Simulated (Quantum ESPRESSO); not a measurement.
# WN2 (R-3m) in Quantum ESPRESSO: convergence with k mesh

Aim: find how far k mesh must go before the results for WN2 settle, at LDA. This setting moves, with any that are tied to it; all else stays.

Everything below comes from runs of Quantum ESPRESSO 7.5. Logs are shortened: lines on timing, memory, paths and dates and some standing lists are left out, and cuts for length are marked.

**1. Starting point**

It takes space group R-3m (No. 166, trigonal). The conventional cell has a = 2.890 Å, b = 2.890 Å, c = 16.400 Å, α = 90.00°, β = 90.00°, γ = 120.00°. Around W (site symmetry -3m) lie 6 W at 2.89 Å and 8 N at 2.90 to 3.06 Å. Around N (site symmetry 3m) lie 3 N at 1.70 Å.

**2. With k mesh 2 × 2 × 2**

The input, pw.in:

```
&CONTROL
  calculation = 'scf'
  prefix = 'pwscf'
  outdir = './tmp'
  pseudo_dir = './pseudo'
  tprnfor = .true.
  tstress = .true.
  disk_io = 'nowf'
/
&SYSTEM
  ibrav = 0
  nat = 3
  ntyp = 2
  ecutwfc = 40
  ecutrho = 240
  nbnd = 19
  occupations = 'smearing'
  smearing = 'mv'
  degauss = 0.00999582
/
&ELECTRONS
  conv_thr = 6d-10
  electron_maxstep = 120
  mixing_beta = 0.5
/
ATOMIC_SPECIES
W    183.8400 W.LDA_PW-JTH.UPF
N     14.0070 N.LDA_PW-JTH.UPF
CELL_PARAMETERS angstrom
   1.4450000000    0.8342711390    5.4666666667
  -1.4450000000    0.8342711390    5.4666666667
   0.0000000000   -1.6685422780    5.4666666667
ATOMIC_POSITIONS crystal
W      0.0000000000    0.0000000000    0.0000000000
N      0.8230000000    0.8230000000    0.8230000000
N      0.1770000000    0.1770000000    0.1770000000
K_POINTS automatic
2 2 2 0 0 0
```

Potentials or basis: JTH 2.0 LDA.

The run is started by

```console
> OMP_NUM_THREADS=1 pw.x -in pw.in > pw.out
```

It took 6.6 s on 1 thread of Arm Neoverse V2, shared host; peak memory 0.1 GiB.

Results:

```yaml
Free_energy: -10828.4313 eV
Largest_force: 2.671 eV/Å
Band_gap_on_the_k_mesh: none (metal or under the smearing width)
```

**3. With k mesh 3 × 3 × 3**

pw.in: that of step 2 with these lines changed.

```diff
@@ -37,2 +37,2 @@
 K_POINTS automatic
-2 2 2 0 0 0
+3 3 3 0 0 0
```

Potentials or basis: JTH 2.0 LDA.

The run is started by

```console
> OMP_NUM_THREADS=1 pw.x -in pw.in > pw.out
```

Wall time 8.4 s (1 thread of Arm Neoverse V2, shared host); peak memory 0.1 GiB.

What came out:

```
Free energy            : -10826.5978 eV
Largest force          : 0.225 eV/Å
Band gap on the k mesh : none (metal or under the smearing width)
```

**4. With k mesh 5 × 5 × 5**

pw.in: that of step 3 with these lines changed.

```diff
@@ -37,2 +37,2 @@
 K_POINTS automatic
-3 3 3 0 0 0
+5 5 5 0 0 0
```

The run is started by

```console
> OMP_NUM_THREADS=1 pw.x -in pw.in > pw.out
```

Run time: 22 s. Hardware: 1 thread of Arm Neoverse V2, shared host; peak memory 0.1 GiB.

What came out:

- Free energy: -10826.6425 eV
- Largest force: 0.533 eV/Å
- Band gap on the k mesh: none (metal or under the smearing width)

**5. With k mesh 7 × 7 × 7**

pw.in: that of step 4 with these lines changed.

```diff
@@ -37,2 +37,2 @@
 K_POINTS automatic
-5 5 5 0 0 0
+7 7 7 0 0 0
```

The run is started by

```console
> OMP_NUM_THREADS=1 pw.x -in pw.in > pw.out
```

It took 49 s on 1 thread of Arm Neoverse V2, shared host; peak memory 0.11 GiB.

What came out:

```yaml
Free_energy: -10826.5675 eV
Largest_force: 0.435 eV/Å
Band_gap_on_the_k_mesh: none (metal or under the smearing width)
```

**6. With k mesh 8 × 8 × 8**

pw.in: that of step 5 with these lines changed.

```diff
@@ -37,2 +37,2 @@
 K_POINTS automatic
-7 7 7 0 0 0
+8 8 8 0 0 0
```

Potentials or basis: JTH 2.0 LDA.

The run is started by

```console
> OMP_NUM_THREADS=1 pw.x -in pw.in > pw.out
```

It took 67 s on 1 thread of Arm Neoverse V2, shared host; peak memory 0.12 GiB.

Results (log left out):

```
Free energy            : -10826.6236 eV
Largest force          : 0.124 eV/Å
Band gap on the k mesh : none (metal or under the smearing width)
```

**7. With k mesh 10 × 10 × 10**

pw.in: that of step 6 with these lines changed.

```diff
@@ -37,2 +37,2 @@
 K_POINTS automatic
-8 8 8 0 0 0
+10 10 10 0 0 0
```

The run is started by

```console
> OMP_NUM_THREADS=1 pw.x -in pw.in > pw.out
```

It took 1.8 min on 1 thread of Arm Neoverse V2, shared host; peak memory 0.14 GiB.

Results (log left out):

* Free energy: -10826.6051 eV
* Largest force: 0.131 eV/Å
* Band gap on the k mesh: none (metal or under the smearing width)

**8. With k mesh 11 × 11 × 11**

pw.in: that of step 7 with these lines changed.

```diff
@@ -37,2 +37,2 @@
 K_POINTS automatic
-10 10 10 0 0 0
+11 11 11 0 0 0
```

The run is started by

```console
> OMP_NUM_THREADS=1 pw.x -in pw.in > pw.out
```

Run time: 2.3 min. Hardware: 1 thread of Arm Neoverse V2, shared host; peak memory 0.15 GiB.

It converged, with:

```yaml
Free_energy: -10826.6272 eV
Largest_force: 0.081 eV/Å
Band_gap_on_the_k_mesh: none (metal or under the smearing width)
```

**9. With k mesh 13 × 13 × 13**

pw.in: that of step 8 with these lines changed.

```diff
@@ -37,2 +37,2 @@
 K_POINTS automatic
-11 11 11 0 0 0
+13 13 13 0 0 0
```

Potentials or basis: JTH 2.0 LDA.

The run is started by

```console
> OMP_NUM_THREADS=1 pw.x -in pw.in > pw.out
```

It took 3.5 min on 1 thread of Arm Neoverse V2, shared host; peak memory 0.17 GiB.

Results (log left out):

| Quantity | Value |
| --- | --- |
| Free energy | -10826.6105 eV |
| Largest force | 0.308 eV/Å |
| Band gap on the k mesh | none (metal or under the smearing width) |

**10. With k mesh 15 × 15 × 15**

pw.in: that of step 9 with these lines changed.

```diff
@@ -37,2 +37,2 @@
 K_POINTS automatic
-13 13 13 0 0 0
+15 15 15 0 0 0
```

Potentials or basis: JTH 2.0 LDA.

The run is started by

```console
> OMP_NUM_THREADS=1 pw.x -in pw.in > pw.out
```

pw.out:

```text
This program is part of the open-source Quantum ESPRESSO suite
     for quantum simulation of materials; please cite
         "P. Giannozzi et al., J. Phys.:Condens. Matter 21 395502 (2009);
         "P. Giannozzi et al., J. Phys.:Condens. Matter 29 465901 (2017);
         "P. Giannozzi et al., J. Chem. Phys. 152 154105 (2020);
     in publications or presentations arising from this work. More details at

     file W.LDA_PW-JTH.UPF: wavefunction(s)  5S 6S 5P 6P 5D 0D renormalized
     file N.LDA_PW-JTH.UPF: wavefunction(s)  0S 0P renormalized
     Message from routine setup:
     using ibrav=0 with symmetry is DISCOURAGED, use correct ibrav instead

     G-vector sticks info
     --------------------
     sticks:   dense  smooth     PW     G-vecs:    dense   smooth      PW
     Sum        1095     717    255                16821     9017    1963

     Using Slab Decomposition

     bravais-lattice index     =            0
     lattice parameter (alat)  =      10.8010  a.u.
     unit-cell volume          =     266.8367 (a.u.)^3
     number of atoms/cell      =            3
     number of atomic types    =            2
     number of electrons       =        24.00
     number of Kohn-Sham states=           19
     kinetic-energy cutoff     =      40.0000  Ry
     charge density cutoff     =     240.0000  Ry
     scf convergence threshold =      6.0E-10
     mixing beta               =       0.5000
     number of iterations used =            8  plain     mixing
     Exchange-correlation= SLA PW NOGX NOGC
                           (   1   4   0   0   0   0   0)

     celldm(1)=  10.800984  celldm(2)=   0.000000  celldm(3)=   0.000000
     celldm(4)=   0.000000  celldm(5)=   0.000000  celldm(6)=   0.000000

     crystal axes: (cart. coord. in units of alat)
               a(1) = (   0.252815   0.145963   0.956441 )
               a(2) = (  -0.252815   0.145963   0.956441 )
               a(3) = (   0.000000  -0.291926   0.956441 )

     reciprocal axes: (cart. coord. in units 2 pi/alat)
               b(1) = (  1.977728  1.141842  0.348514 )
               b(2) = ( -1.977728  1.141842  0.348514 )
               b(3) = (  0.000000 -2.283684  0.348514 )
[... 28 lines left out ...]
     W                14.00   183.84000     W ( 1.00)
     N                 5.00    14.00700     N ( 1.00)

     12 Sym. Ops., with inversion, found

   Cartesian axes

     site n.     atom                  positions (alat units)
         1        W      tau(   1) = (   0.0000000   0.0000000   0.0000000  )
         2        N      tau(   2) = (  -0.0000000  -0.0000000   2.3614526  )
         3        N      tau(   3) = (  -0.0000000   0.0000000   0.5078701  )

     number of k points=   344  Marzari-Vanderbilt smearing, width (Ry)=  0.0100

     Number of k-points >= 100: set verbosity='high' to print them.

     Dense  grid:    16821 G-vectors     FFT dimensions: (  54,  54,  54)

     Smooth grid:     9017 G-vectors     FFT dimensions: (  45,  45,  45)

     Check: negative core charge=   -0.000023

     Initial potential from superposition of free atoms

     starting charge      23.9995, renormalised to      24.0000
     Starting wfcs are   34 randomized atomic wfcs

     Self-consistent Calculation

     iteration #  1     ecut=    40.00 Ry     beta= 0.50
     Davidson diagonalization with overlap
     ethr =  1.00E-02,  avg # of iterations =  2.1

     Threshold (ethr) on eigenvalues was too large:
     Diagonalizing with lowered threshold

     Davidson diagonalization with overlap
     ethr =  5.91E-04,  avg # of iterations =  1.2

     total energy              =    -795.71927221 Ry
     estimated scf accuracy    <       0.14106364 Ry
[... 64 lines left out ...]
     iteration # 11     ecut=    40.00 Ry     beta= 0.50
     Davidson diagonalization with overlap
     ethr =  3.86E-12,  avg # of iterations =  1.0

     End of self-consistent calculation

     Number of k-points >= 100: set verbosity='high' to print the bands.

     the Fermi energy is    11.1413 ev

!    total energy              =    -795.74087423 Ry
     total all-electron energy =      -795.740874 Ry
     estimated scf accuracy    <          4.6E-12 Ry
     smearing contrib. (-TS)   =      -0.00026044 Ry
     internal energy E=F+TS    =    -795.74061379 Ry

     The total energy is F=E-TS. E is the sum of the following terms:
     one-electron contribution =     -33.73260065 Ry
     hartree contribution      =      34.00313557 Ry
     xc contribution           =     -38.42969632 Ry
     ewald contribution        =    -138.87454533 Ry
     one-center paw contrib.   =    -618.70690707 Ry

     convergence has been achieved in  11 iterations

     Forces acting on atoms (cartesian axes, Ry/au):

     atom    1 type  1   force =     0.00000000    0.00000000    0.00000000
     atom    2 type  2   force =    -0.00000000    0.00000000   -0.01137048
     atom    3 type  2   force =    -0.00000000   -0.00000000    0.01137048

     Total force =     0.016080     Total SCF correction =     0.000001

     Computing stress (Cartesian axis) and pressure

          total   stress  (Ry/bohr**3)                   (kbar)     P=     -329.69
  -0.00240634  -0.00000000   0.00000000         -353.99       -0.00        0.00
   0.00000000  -0.00240634   0.00000000            0.00     -353.99        0.00
   0.00000000   0.00000000  -0.00191097            0.00        0.00     -281.11

=------------------------------------------------------------------------------=
   JOB DONE.
=------------------------------------------------------------------------------=
```

It took 5.7 min on 1 thread of Arm Neoverse V2, shared host; peak memory 0.21 GiB.

What came out:

* Free energy: -10826.6061 eV
* Largest force: 0.292 eV/Å
* Band gap on the k mesh: none (metal or under the smearing width)

**11. The series at a glance**

| k mesh | energy less the tightest run, at zero smearing (meV/atom) | largest force (eV/Å) | SCF cycles | CPU time (s) | peak memory (GiB) |
| --- | --- | --- | --- | --- | --- |
| 2 × 2 × 2 | -608.38 | 2.671 | 11 | 6.6 | 0.1 |
| 3 × 3 × 3 | 2.78 | 0.225 | 10 | 8.4 | 0.1 |
| 5 × 5 × 5 | -12.12 | 0.533 | 11 | 22 | 0.1 |
| 7 × 7 × 7 | 12.89 | 0.435 | 12 | 49 | 0.11 |
| 8 × 8 × 8 | -5.81 | 0.124 | 11 | 67 | 0.12 |
| 10 × 10 × 10 | 0.35 | 0.131 | 10 | 110 | 0.14 |
| 11 × 11 × 11 | -7.01 | 0.081 | 10 | 140 | 0.15 |
| 13 × 13 × 13 | -1.45 | 0.308 | 10 | 210 | 0.17 |
| 15 × 15 × 15 | 0.00 | 0.292 | 11 | 340 | 0.21 |

Not settled before the last step: the energy (to 1 meV/atom), the largest force (to 0.005 eV/Å). Meshes of other sizes hit other points, so gaps and Fermi surfaces needn't settle smoothly. The tightest run that finished is the yardstick and may itself not be fully converged.

Caveats: the cell as given lies far from equilibrium; the cutoff is low for these files, which shifts pressure and relaxed volume.
